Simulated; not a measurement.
# HfS: one contact scaled

An exercise on one series of results from a longer session: the logs are not shown, and one member is left open.

Computed with an electronic-structure code (DFT PBE, with the methods named in each step, unless a step's input says otherwise).

2 further runs of the same task are left out: 2 that didn't finish.

**The system as given**

Symmetry: P-6m2, No. 187, hexagonal system. The conventional cell has a = 3.385 Å, b = 3.385 Å, c = 3.429 Å, α = 90.00°, β = 90.00°, γ = 120.00°. Around Hf (site symmetry -6m2) lie 6 S at 2.60 Å. S (site symmetry -6m2) is surrounded by 6 Hf at 2.60 Å.

Structure file:

```cif
data_structure
_symmetry_space_group_name_H-M 'P 1'
_symmetry_Int_Tables_number 1
_cell_length_a 3.3852
_cell_length_b 3.3852
_cell_length_c 3.4292
_cell_angle_alpha 90.000
_cell_angle_beta 90.000
_cell_angle_gamma 120.000
_cell_volume 34.03
loop_
_atom_site_label
_atom_site_type_symbol
_atom_site_fract_x
_atom_site_fract_y
_atom_site_fract_z
_atom_site_occupancy
Hf1 Hf 0.00000 0.00000 0.00000 1
S1 S 0.66667 0.33333 0.50000 1
```

Atoms are numbered in the order of the input: Hf1, S2.

Set-up of the first run:

Input file input.yaml:

```yaml
crystal:
  lattice:
    - [3.3851959966, 0.0, 0.0]
    - [-1.6925979983, 2.9316657298, 0.0]
    - [0.0, 0.0, 3.42923596]
  atoms:
    - { symbol: Hf, position: [0.0, 0.0, 0.0] }
    - { symbol: S, position: [0.6666666667, 0.3333333333, 0.5] }
kpoints:
  mp_grid: { grid: [10, 10, 9] }
scf:
  occupations: { method: fermi_dirac, width: 0.05 }
hamiltonian:
  xc: pbe
  pseudopotentials: { kind: all_electron, lapw: { basis_error: 0.001 } }
output:
  forces: true
  stress: true
  eigenvalues: true
  populations: true
```

Command:

```sh
$ dft run input.yaml --threads 1 --pin off --max-ram 2048MiB --backend cpu --events-out ev --progress --plain --runs-dir out
```

Steps of the session up to this table: The bond as given, LAPW; Shortest bond scaled by 1, crystal datasets; Shortest bond scaled by 0.94, LAPW; Shortest bond scaled by 0.88, LAPW; Shortest bond scaled by 0.88, norm-conserving; Shortest bond scaled by 0.76, LAPW; Shortest bond scaled by 0.58, norm-conserving.

One of the session's tables, all rows but one given; the rest of the session is left out.

```
                         method  length (Å)  force along the bond (eV/Å)  pressure (GPa)  largest force (eV/Å)
                           LAPW       1.976                       13.743           38.50                13.744
                           LAPW       2.288                        3.986            9.76                 3.988
                           LAPW       2.444                        1.654            4.03                 1.656
                           LAPW       2.600                        0.000            2.27                 0.000
                            PAW       1.508                       71.425          168.17                71.426
                            PAW       1.976                       13.780           38.57                13.780
                            PAW       2.288                        3.984            9.70                 3.986
                            PAW       2.444                        1.652            3.96                 1.654
                            PAW       2.600                            ?               ?                     ?
PAW (partial_waves polarizable)       1.508                       71.005          167.17                71.006
               crystal datasets       2.600                        0.000            2.27                 0.000
                norm-conserving       1.508                       67.746          159.21                67.746
                norm-conserving       2.288                        3.985            9.71                 3.987
```

Estimate the missing values for PAW, 2.600.

**Answer.** force along the bond (eV/Å): 0.000; pressure (GPa): 2.21; largest force (eV/Å): 0.000.

To keep in mind: Spin-orbit coupling is left out, though the cell holds Hf; in elements this heavy it can shift bands and gaps by tenths of an eV. Warnings in the runs' records: gradients without spin orbit, crystal datasets made.

Timing: 13 timed runs behind this (inputs of 2 atoms) needed 5.7 s to 3.1 min of wall time each (median 18 s), on one thread of Intel Xeon Platinum 8488C (Sapphire Rapids). The hosts were shared, so the times are rough. The program was a development build.
